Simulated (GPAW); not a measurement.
# InAg3 (Pm-3m) in GPAW: a series of runs

One crystal, InAg3, is run at these levels: PBEsol, PBEsol+D3, PBEsol+D3(BJ), PBEsol+D3(BJ)+ATM; tasks: relaxation of cell and atoms.

Program: GPAW 26.7.0. These are calculated values, not measurements. Logs are shortened: lines on timing, memory, paths and dates and some standing lists are left out, and cuts for length are marked. The log counts tension as positive stress, the text compression.

### Step 1. The crystal as given

The structure is cubic, space group Pm-3m (No. 221). The conventional cell has a = 4.144 Å, b = 4.144 Å, c = 4.144 Å, α = 90.00°, β = 90.00°, γ = 90.00°. Around In (site symmetry m-3m) lie 12 Ag at 2.93 Å. Around Ag (site symmetry 4/mmm) lie 4 In at 2.93 Å and 8 Ag at 2.93 Å.

### Step 2. Relaxation of cell and atoms, PBEsol

run.py reads:

```python
from ase import Atoms
from ase.filters import FrechetCellFilter
from ase.io import write
from ase.optimize import BFGS
from gpaw import GPAW, PW, setup_paths

setup_paths.insert(0, '.')

atoms = Atoms(['In', 'Ag', 'Ag', 'Ag'],
              cell=[[4.144, 0.0, 0.0],
                    [0.0, 4.144, 0.0],
                    [0.0, 0.0, 4.144]],
              scaled_positions=[[0.0, 0.0, 0.0],
                                [0.5, 0.5, 0.0],
                                [0.5, 0.0, 0.5],
                                [0.0, 0.5, 0.5]],
              pbc=True)

calc = GPAW(mode=PW(600),
            xc='PBEsol',
            kpts={'size': (6, 6, 6), 'gamma': True},
            occupations={'name': 'fermi-dirac', 'width': 0.05},
            nbands=53,
            convergence={'density': 1e-05, 'forces': 0.0001},
            maxiter=150,
            txt='gpaw.txt')
atoms.calc = calc
opt = BFGS(FrechetCellFilter(atoms), trajectory='relax.traj', logfile='-')
done = opt.run(fmax=0.02, steps=60)
calc.write('gs.gpw')
write('result.traj', atoms)
print('Converged:', done)
print('Cell:', atoms.cell.cellpar().round(4))
print('Volume:', round(atoms.get_volume(), 4))
print(atoms.get_scaled_positions().round(5))
```

Potentials or basis: PAW data sets generated in the run's folder for this functional, pw.

Command:

```sh
gpaw-setup -f PBEsol Ag In
OMP_NUM_THREADS=1 python run.py
```

gpaw.txt:

```text
__  _  _
 | _ |_)|_||  |
 |__||  | ||/\| - 26.7.0

Input parameters:
  mode=PW(ecut=600.0),
  convergence={'density': 1e-05, 'forces': 0.0001},
  kpts=MonkhorstPack(size=(6, 6, 6), gamma=True),
  maxiter=150,
  nbands=53,
  occupations=Occupations(name='fermi-dirac', width=0.05),
  xc=XC(name='PBEsol')

Diagonalizing LCAO Hamiltonian
Converting LCAO to pw mode
    .---------.
   /|         |
  / |         |
 *  |         |
 |Ag|         |
 |  .---------.
 | /  Ag     /
 |/    Ag   /
 In--------*

Atoms  # Å, Bohr magnetons
|   | symbol |        x |        y |        z |    initial magnetic moments |
|---|--------|----------|----------|----------|-----------------------------|
| 0 |     In | 0.000000 | 0.000000 | 0.000000 | ( 0.0000,  0.0000,  0.0000) |
| 1 |     Ag | 2.072000 | 2.072000 | 0.000000 | ( 0.0000,  0.0000,  0.0000) |
| 2 |     Ag | 2.072000 | 0.000000 | 2.072000 | ( 0.0000,  0.0000,  0.0000) |
| 3 |     Ag | 0.000000 | 2.072000 | 2.072000 | ( 0.0000,  0.0000,  0.0000) |

Unit cell  # Å
| periodic |        x |        y |        z |  lengths |    angles |
|----------|----------|----------|----------|----------|-----------|
|      yes | 4.144000 | 0.000000 | 0.000000 | 4.144000 | 90.000000 |
|      yes | 0.000000 | 4.144000 | 0.000000 | 4.144000 | 90.000000 |
|      yes | 0.000000 | 0.000000 | 4.144000 | 4.144000 | 90.000000 |

Number of symmetries: 48
Symmetry operations  # r_c * U_cc + t_c -> r_c
|    | kind |            matrix            |
|----|------|------------------------------|
|  0 |  E   |  1, 0, 0,  0, 1, 0,  0, 0, 1 |
|  1 |  σ   |  1, 0, 0,  0, 1, 0,  0, 0,-1 |
|  2 |  σ   |  1, 0, 0,  0, 0, 1,  0, 1, 0 |
|  3 |  C4  |  1, 0, 0,  0, 0, 1,  0,-1, 0 |
|  4 |  C4  |  1, 0, 0,  0, 0,-1,  0, 1, 0 |
|  5 |  σ   |  1, 0, 0,  0, 0,-1,  0,-1, 0 |
|  6 |  σ   |  1, 0, 0,  0,-1, 0,  0, 0, 1 |
|  7 |  C2  |  1, 0, 0,  0,-1, 0,  0, 0,-1 |
|  8 |  σ   |  0, 1, 0,  1, 0, 0,  0, 0, 1 |
|  9 |  C2  |  0, 1, 0,  1, 0, 0,  0, 0,-1 |
| 10 |  C3  |  0, 1, 0,  0, 0, 1,  1, 0, 0 |
| 11 |  S6  |  0, 1, 0,  0, 0, 1, -1, 0, 0 |
| 12 |  S6  |  0, 1, 0,  0, 0,-1,  1, 0, 0 |
| 13 |  C3  |  0, 1, 0,  0, 0,-1, -1, 0, 0 |
| 14 |  C4  |  0, 1, 0, -1, 0, 0,  0, 0, 1 |
| 15 |  S4  |  0, 1, 0, -1, 0, 0,  0, 0,-1 |
| 16 |  C3  |  0, 0, 1,  1, 0, 0,  0, 1, 0 |
| 17 |  S6  |  0, 0, 1,  1, 0, 0,  0,-1, 0 |
| 18 |  σ   |  0, 0, 1,  0, 1, 0,  1, 0, 0 |
| 19 |  C4  |  0, 0, 1,  0, 1, 0, -1, 0, 0 |
| 20 |  C2  |  0, 0, 1,  0,-1, 0,  1, 0, 0 |
| 21 |  S4  |  0, 0, 1,  0,-1, 0, -1, 0, 0 |
| 22 |  S6  |  0, 0, 1, -1, 0, 0,  0, 1, 0 |
| 23 |  C3  |  0, 0, 1, -1, 0, 0,  0,-1, 0 |
| 24 |  S6  |  0, 0,-1,  1, 0, 0,  0, 1, 0 |
| 25 |  C3  |  0, 0,-1,  1, 0, 0,  0,-1, 0 |
| 26 |  C4  |  0, 0,-1,  0, 1, 0,  1, 0, 0 |
| 27 |  σ   |  0, 0,-1,  0, 1, 0, -1, 0, 0 |
| 28 |  S4  |  0, 0,-1,  0,-1, 0,  1, 0, 0 |
| 29 |  C2  |  0, 0,-1,  0,-1, 0, -1, 0, 0 |
| 30 |  C3  |  0, 0,-1, -1, 0, 0,  0, 1, 0 |
| 31 |  S6  |  0, 0,-1, -1, 0, 0,  0,-1, 0 |
| 32 |  C4  |  0,-1, 0,  1, 0, 0,  0, 0, 1 |
| 33 |  S4  |  0,-1, 0,  1, 0, 0,  0, 0,-1 |
[... 192 lines left out ...]
|         30 |         8.552 |     1.998 |
[... 8 lines left out ...]
|         39 |        18.181 |     0.000 |
|         40 |        18.181 |     0.000 |
|        ... |               |           |
|         52 |        31.534 |     0.000 |

No gap
No difference between direct/indirect transitions

Stress tensor  # eV/Ang^3
|        x |        y |        z |
|----------|----------|----------|
| 0.004519 | 0.000000 | 0.000000 |
| 0.000000 | 0.004519 | 0.000000 |
| 0.000000 | 0.000000 | 0.004519 |

Forces  # eV/Ang
|        x |        y |        z |
|----------|----------|----------|
|  0.00000 | -0.00000 |  0.00000 |  # In   0
| -0.00000 | -0.00000 |  0.00000 |  # Ag   1
| -0.00000 | -0.00000 | -0.00000 |  # Ag   2
|  0.00000 | -0.00000 | -0.00000 |  # Ag   3

Interpolating wave functions to new cell
    .---------.
   /|         |
  / |         |
 *  |         |
 | Ag         |
 |  .-Ag------.
 | /    Ag   /
 |/         /
 In--------*

Atoms  # Å, Bohr magnetons
|   | symbol |        x |         y |        z |    initial magnetic moments |
|---|--------|----------|-----------|----------|-----------------------------|
| 0 |     In | 0.000000 | -0.000000 | 0.000000 | ( 0.0000,  0.0000,  0.0000) |
| 1 |     Ag | 2.071405 |  2.071405 | 0.000000 | ( 0.0000,  0.0000,  0.0000) |
| 2 |     Ag | 2.071405 | -0.000000 | 2.071405 | ( 0.0000,  0.0000,  0.0000) |
| 3 |     Ag | 0.000000 |  2.071405 | 2.071405 | ( 0.0000,  0.0000,  0.0000) |

Unit cell  # Å
| periodic |        x |        y |        z |  lengths |    angles |
|----------|----------|----------|----------|----------|-----------|
|      yes | 4.142810 | 0.000000 | 0.000000 | 4.142810 | 90.000000 |
|      yes | 0.000000 | 4.142810 | 0.000000 | 4.142810 | 90.000000 |
|      yes | 0.000000 | 0.000000 | 4.142810 | 4.142810 | 90.000000 |

Number of symmetries: 48
Symmetry operations  # r_c * U_cc + t_c -> r_c
|    | kind |            matrix            |
|----|------|------------------------------|
|  0 |  E   |  1, 0, 0,  0, 1, 0,  0, 0, 1 |
|  1 |  σ   |  1, 0, 0,  0, 1, 0,  0, 0,-1 |
|  2 |  σ   |  1, 0, 0,  0, 0, 1,  0, 1, 0 |
|  3 |  C4  |  1, 0, 0,  0, 0, 1,  0,-1, 0 |
|  4 |  C4  |  1, 0, 0,  0, 0,-1,  0, 1, 0 |
|  5 |  σ   |  1, 0, 0,  0, 0,-1,  0,-1, 0 |
|  6 |  σ   |  1, 0, 0,  0,-1, 0,  0, 0, 1 |
|  7 |  C2  |  1, 0, 0,  0,-1, 0,  0, 0,-1 |
|  8 |  σ   |  0, 1, 0,  1, 0, 0,  0, 0, 1 |
|  9 |  C2  |  0, 1, 0,  1, 0, 0,  0, 0,-1 |
| 10 |  C3  |  0, 1, 0,  0, 0, 1,  1, 0, 0 |
| 11 |  S6  |  0, 1, 0,  0, 0, 1, -1, 0, 0 |
| 12 |  S6  |  0, 1, 0,  0, 0,-1,  1, 0, 0 |
| 13 |  C3  |  0, 1, 0,  0, 0,-1, -1, 0, 0 |
| 14 |  C4  |  0, 1, 0, -1, 0, 0,  0, 0, 1 |
| 15 |  S4  |  0, 1, 0, -1, 0, 0,  0, 0,-1 |
| 16 |  C3  |  0, 0, 1,  1, 0, 0,  0, 1, 0 |
| 17 |  S6  |  0, 0, 1,  1, 0, 0,  0,-1, 0 |
| 18 |  σ   |  0, 0, 1,  0, 1, 0,  1, 0, 0 |
| 19 |  C4  |  0, 0, 1,  0, 1, 0, -1, 0, 0 |
| 20 |  C2  |  0, 0, 1,  0,-1, 0,  1, 0, 0 |
| 21 |  S4  |  0, 0, 1,  0,-1, 0, -1, 0, 0 |
| 22 |  S6  |  0, 0, 1, -1, 0, 0,  0, 1, 0 |
| 23 |  C3  |  0, 0, 1, -1, 0, 0,  0,-1, 0 |
| 24 |  S6  |  0, 0,-1,  1, 0, 0,  0, 1, 0 |
| 25 |  C3  |  0, 0,-1,  1, 0, 0,  0,-1, 0 |
| 26 |  C4  |  0, 0,-1,  0, 1, 0,  1, 0, 0 |
| 27 |  σ   |  0, 0,-1,  0, 1, 0, -1, 0, 0 |
| 28 |  S4  |  0, 0,-1,  0,-1, 0,  1, 0, 0 |
| 29 |  C2  |  0, 0,-1,  0,-1, 0, -1, 0, 0 |
| 30 |  C3  |  0, 0,-1, -1, 0, 0,  0, 1, 0 |
| 31 |  S6  |  0, 0,-1, -1, 0, 0,  0,-1, 0 |
| 32 |  C4  |  0,-1, 0,  1, 0, 0,  0, 0, 1 |
| 33 |  S4  |  0,-1, 0,  1, 0, 0,  0, 0,-1 |
[... 177 lines left out ...]
Fermi level: 8.903
Eigenvalues  # (at kpt = [0.000, 0.000, 0.000])
| band index |      eig [eV] | occ [0-2] |
|------------|---------------|-----------|
|          0 |       -47.013 |     2.000 |
|        ... |               |           |
|         25 |         5.024 |     2.000 |
|         26 |         5.346 |     2.000 |
|         27 |         5.657 |     2.000 |
|         28 |         5.657 |     2.000 |
|         29 |         5.657 |     2.000 |
|         30 |         8.562 |     1.998 |
[... 8 lines left out ...]
|         39 |        18.197 |     0.000 |
|         40 |        18.197 |     0.000 |
|        ... |               |           |
|         52 |        31.557 |     0.000 |

No gap
No difference between direct/indirect transitions

Stress tensor  # eV/Ang^3
|         x |         y |        z |
|-----------|-----------|----------|
|  0.003960 | -0.000000 | 0.000000 |
| -0.000000 |  0.003960 | 0.000000 |
|  0.000000 |  0.000000 | 0.003960 |

Forces  # eV/Ang
|       x |        y |       z |
|---------|----------|---------|
| 0.00000 | -0.00000 | 0.00000 |  # In   0
| 0.00000 |  0.00000 | 0.00000 |  # Ag   1
| 0.00000 |  0.00000 | 0.00000 |  # Ag   2
| 0.00000 | -0.00000 | 0.00000 |  # Ag   3

Interpolating wave functions to new cell

         Ag
            Ag
              Ag
       In

Atoms  # Å, Bohr magnetons
|   | symbol |        x |        y |        z |    initial magnetic moments |
|---|--------|----------|----------|----------|-----------------------------|
| 0 |     In | 0.000000 | 0.000000 | 0.000000 | ( 0.0000,  0.0000,  0.0000) |
| 1 |     Ag | 2.067219 | 2.067219 | 0.000000 | ( 0.0000,  0.0000,  0.0000) |
| 2 |     Ag | 2.067219 | 0.000000 | 2.067219 | ( 0.0000,  0.0000,  0.0000) |
| 3 |     Ag | 0.000000 | 2.067219 | 2.067219 | ( 0.0000,  0.0000,  0.0000) |

Unit cell  # Å
| periodic |         x |         y |        z |  lengths |    angles |
|----------|-----------|-----------|----------|----------|-----------|
|      yes |  4.134438 |  0.000000 | 0.000000 | 4.134438 | 90.000000 |
|      yes |  0.000000 |  4.134438 | 0.000000 | 4.134438 | 90.000000 |
|      yes | -0.000000 | -0.000000 | 4.134438 | 4.134438 | 90.000000 |

Number of symmetries: 48
Symmetry operations  # r_c * U_cc + t_c -> r_c
|    | kind |            matrix            |
|----|------|------------------------------|
|  0 |  E   |  1, 0, 0,  0, 1, 0,  0, 0, 1 |
|  1 |  σ   |  1, 0, 0,  0, 1, 0,  0, 0,-1 |
|  2 |  σ   |  1, 0, 0,  0, 0, 1,  0, 1, 0 |
|  3 |  C4  |  1, 0, 0,  0, 0, 1,  0,-1, 0 |
|  4 |  C4  |  1, 0, 0,  0, 0,-1,  0, 1, 0 |
|  5 |  σ   |  1, 0, 0,  0, 0,-1,  0,-1, 0 |
|  6 |  σ   |  1, 0, 0,  0,-1, 0,  0, 0, 1 |
|  7 |  C2  |  1, 0, 0,  0,-1, 0,  0, 0,-1 |
|  8 |  σ   |  0, 1, 0,  1, 0, 0,  0, 0, 1 |
|  9 |  C2  |  0, 1, 0,  1, 0, 0,  0, 0,-1 |
| 10 |  C3  |  0, 1, 0,  0, 0, 1,  1, 0, 0 |
| 11 |  S6  |  0, 1, 0,  0, 0, 1, -1, 0, 0 |
| 12 |  S6  |  0, 1, 0,  0, 0,-1,  1, 0, 0 |
| 13 |  C3  |  0, 1, 0,  0, 0,-1, -1, 0, 0 |
| 14 |  C4  |  0, 1, 0, -1, 0, 0,  0, 0, 1 |
| 15 |  S4  |  0, 1, 0, -1, 0, 0,  0, 0,-1 |
| 16 |  C3  |  0, 0, 1,  1, 0, 0,  0, 1, 0 |
| 17 |  S6  |  0, 0, 1,  1, 0, 0,  0,-1, 0 |
| 18 |  σ   |  0, 0, 1,  0, 1, 0,  1, 0, 0 |
| 19 |  C4  |  0, 0, 1,  0, 1, 0, -1, 0, 0 |
| 20 |  C2  |  0, 0, 1,  0,-1, 0,  1, 0, 0 |
| 21 |  S4  |  0, 0, 1,  0,-1, 0, -1, 0, 0 |
| 22 |  S6  |  0, 0, 1, -1, 0, 0,  0, 1, 0 |
| 23 |  C3  |  0, 0, 1, -1, 0, 0,  0,-1, 0 |
| 24 |  S6  |  0, 0,-1,  1, 0, 0,  0, 1, 0 |
| 25 |  C3  |  0, 0,-1,  1, 0, 0,  0,-1, 0 |
| 26 |  C4  |  0, 0,-1,  0, 1, 0,  1, 0, 0 |
| 27 |  σ   |  0, 0,-1,  0, 1, 0, -1, 0, 0 |
| 28 |  S4  |  0, 0,-1,  0,-1, 0,  1, 0, 0 |
| 29 |  C2  |  0, 0,-1,  0,-1, 0, -1, 0, 0 |
| 30 |  C3  |  0, 0,-1, -1, 0, 0,  0, 1, 0 |
| 31 |  S6  |  0, 0,-1, -1, 0, 0,  0,-1, 0 |
| 32 |  C4  |  0,-1, 0,  1, 0, 0,  0, 0, 1 |
| 33 |  S4  |  0,-1, 0,  1, 0, 0,  0, 0,-1 |
[... 179 lines left out ...]
Fermi level: 8.992
Eigenvalues  # (at kpt = [0.000, 0.000, 0.000])
| band index |      eig [eV] | occ [0-2] |
|------------|---------------|-----------|
|          0 |       -46.946 |     2.000 |
|        ... |               |           |
|         25 |         5.100 |     2.000 |
|         26 |         5.426 |     2.000 |
|         27 |         5.740 |     2.000 |
|         28 |         5.740 |     2.000 |
|         29 |         5.740 |     2.000 |
|         30 |         8.635 |     1.998 |
[... 8 lines left out ...]
|         39 |        18.308 |     0.000 |
|         40 |        18.308 |     0.000 |
|        ... |               |           |
|         52 |        31.720 |     0.000 |

No gap
No difference between direct/indirect transitions

Stress tensor  # eV/Ang^3
|         x |         y |         z |
|-----------|-----------|-----------|
| -0.000079 | -0.000000 |  0.000000 |
| -0.000000 | -0.000079 |  0.000000 |
|  0.000000 |  0.000000 | -0.000079 |

Forces  # eV/Ang
|        x |        y |        z |
|----------|----------|----------|
|  0.00000 |  0.00000 |  0.00000 |  # In   0
|  0.00000 |  0.00000 | -0.00000 |  # Ag   1
|  0.00000 | -0.00000 |  0.00000 |  # Ag   2
| -0.00000 |  0.00000 |  0.00000 |  # Ag   3

# Writing to gs.gpw (mode='')
```

Wall time 2 min (1 thread of Arm Neoverse V1, shared host); peak memory 0.26 GiB.

Results:

* Free energy: -13.8246 eV
* Relaxed volume: 17.67 Å³/atom
* Relaxed cell: a = 4.134 Å, b = 4.134 Å, c = 4.134 Å, α = 90.00°, β = 90.00°, γ = 90.00°
* Space group after relaxing (to 0.05 Å): Pm-3m (No. 221)
* Energy gained by relaxing: 0.3 meV/atom
* Ionic steps: 3
* Pressure after relaxing: 0.0 GPa
* Band gap on the k mesh: none (metal or under the smearing width)

The path:
```csv
step,energy change (eV),largest force (eV/Å),pressure (GPa),volume (Å³)
1,0.0000,0.0000,-0.72,71.16
2,-0.0002,0.0000,-0.63,71.10
3,-0.0011,0.0000,0.01,70.67
```

Final structure:
```xyz
4
Lattice="4.1344 0.0000 0.0000 0.0000 4.1344 0.0000 0.0000 0.0000 4.1344" Properties=species:S:1:pos:R:3 pbc="T T T"
In    0.0000    0.0000    0.0000
Ag    2.0672    2.0672    0.0000
Ag    2.0672    0.0000    2.0672
Ag    0.0000    2.0672    2.0672
```

Caveat: the real-space grid changes only in steps as the cell moves.

### Step 3. Relaxation of cell and atoms, PBEsol+D3

Changes to run.py since step 2:

```diff
@@ -1,2 +1,3 @@
 from ase import Atoms
+from ase.calculators.mixing import SumCalculator
 from ase.filters import FrechetCellFilter
@@ -4,2 +5,3 @@
 from ase.optimize import BFGS
+from dftd3.ase import DFTD3
 from gpaw import GPAW, PW, setup_paths
@@ -26,3 +28,3 @@
             txt='gpaw.txt')
-atoms.calc = calc
+atoms.calc = SumCalculator([calc, DFTD3(method='pbesol', damping='d3zero')])
 opt = BFGS(FrechetCellFilter(atoms), trajectory='relax.traj', logfile='-')
```

Potentials or basis: PAW data sets generated in the run's folder for this functional, pw.

Command:

```sh
gpaw-setup -f PBEsol Ag In
OMP_NUM_THREADS=1 python run.py
```

It took 2.8 min on 1 thread of Arm Neoverse V1, shared host; peak memory 0.27 GiB.

It converged, with:

```
Free energy                            : -15.3415 eV
Relaxed volume                         : 17.07 Å³/atom
Relaxed cell                           : a = 4.087 Å, b = 4.087 Å, c = 4.087 Å, α = 90.00°, β = 90.00°, γ = 90.00°
Space group after relaxing (to 0.05 Å) : Pm-3m (No. 221)
Energy gained by relaxing              : 10.2 meV/atom
Ionic steps                            : 4
Pressure after relaxing                : 0.0 GPa
Band gap on the k mesh                 : none (metal or under the smearing width)
Dispersion energy per atom             : -0.387 eV
```

Step by step:
```
step  energy change (eV)  largest force (eV/Å)  pressure (GPa)  volume (Å³)
   1              0.0000                0.0000           -4.29        71.16
   2             -0.0092                0.0000           -3.82        70.80
   3             -0.0404                0.0000            0.38        68.05
   4             -0.0406                0.0000           -0.03        68.28
```

Final structure:
```
In Ag
1.0
     4.08729    0.00000    0.00000
     0.00000    4.08729    0.00000
     0.00000    0.00000    4.08729
In Ag
1 3
Direct
  0.00000 0.00000 0.00000
  0.50000 0.50000 0.00000
  0.50000 0.00000 0.50000
  0.00000 0.50000 0.50000
```

Levels at points of the mesh, in eV from the Fermi level:
```tsv
k point	band 28	band 29	band 30	band 31	band 32	band 33	band 34	band 35	band 36	band 37
(0.00, 0.00, 0.00)	-3.29	-3.29	-3.29	-0.45	-0.45	-0.45	3.34	4.98	4.98	8.26
(0.50, 0.00, 0.00)	-4.45	-4.42	-3.95	-3.29	3.30	3.30	3.58	4.36	4.36	5.80
(0.50, 0.50, 0.00)	-4.46	-4.31	-3.19	-2.70	-1.72	-1.72	5.73	5.76	7.16	7.16
(0.50, 0.50, 0.50)	-3.54	-3.54	-2.63	-2.63	-2.63	-1.04	-0.22	2.11	2.11	2.11
```

Caveat: the real-space grid changes only in steps as the cell moves; pairwise dispersion overbinds metals, which lowers pressure and volume.

### Step 4. Relaxation of cell and atoms, PBEsol+D3(BJ)

Changes to run.py since step 3:

```diff
@@ -28,3 +28,3 @@
             txt='gpaw.txt')
-atoms.calc = SumCalculator([calc, DFTD3(method='pbesol', damping='d3zero')])
+atoms.calc = SumCalculator([calc, DFTD3(method='pbesol', damping='d3bj')])
 opt = BFGS(FrechetCellFilter(atoms), trajectory='relax.traj', logfile='-')
```

Command:

```sh
gpaw-setup -f PBEsol Ag In
OMP_NUM_THREADS=1 python run.py
```

Run time: 2.9 min. Hardware: 1 thread of Arm Neoverse V1, shared host; peak memory 0.27 GiB.

It converged, with:

```yaml
Free_energy: -15.9856 eV
Relaxed_volume: 16.92 Å³/atom
Relaxed_cell: a = 4.076 Å, b = 4.076 Å, c = 4.076 Å, α = 90.00°, β = 90.00°, γ = 90.00°
Space_group_after_relaxing_to_0.05_Å: Pm-3m (No. 221)
Energy_gained_by_relaxing: 16.0 meV/atom
Ionic_steps: 4
Pressure_after_relaxing: 0.0 GPa
Band_gap_on_the_k_mesh: none (metal or under the smearing width)
Dispersion_energy_per_atom: -0.552 eV
```

The path:
```csv
step,energy change (eV),largest force (eV/Å),pressure (GPa),volume (Å³)
1,0.0000,0.0000,-5.55,71.16
2,-0.0153,0.0000,-4.91,70.70
3,-0.0634,0.0000,0.55,67.38
4,-0.0639,0.0000,-0.04,67.69
```

Final structure:
```xyz
4
Lattice="4.0755 0.0000 0.0000 0.0000 4.0755 0.0000 0.0000 0.0000 4.0755" Properties=species:S:1:pos:R:3 pbc="T T T"
In    0.0000    0.0000    0.0000
Ag    2.0378    2.0378    0.0000
Ag    2.0378    0.0000    2.0378
Ag    0.0000    2.0378    2.0378
```

Levels at points of the mesh, in eV from the Fermi level:
```tsv
k point	band 28	band 29	band 30	band 31	band 32	band 33	band 34	band 35	band 36	band 37
(0.00, 0.00, 0.00)	-3.31	-3.31	-3.31	-0.48	-0.48	-0.48	3.40	5.03	5.03	8.29
(0.50, 0.00, 0.00)	-4.48	-4.45	-3.97	-3.30	3.32	3.32	3.62	4.37	4.37	5.82
(0.50, 0.50, 0.00)	-4.49	-4.34	-3.20	-2.72	-1.72	-1.72	5.77	5.80	7.19	7.19
(0.50, 0.50, 0.50)	-3.56	-3.56	-2.68	-2.68	-2.68	-1.07	-0.19	2.14	2.14	2.14
```

Caveat: the real-space grid changes only in steps as the cell moves; pairwise dispersion overbinds metals, which lowers pressure and volume.

(Part 1 of 2 ends here.)
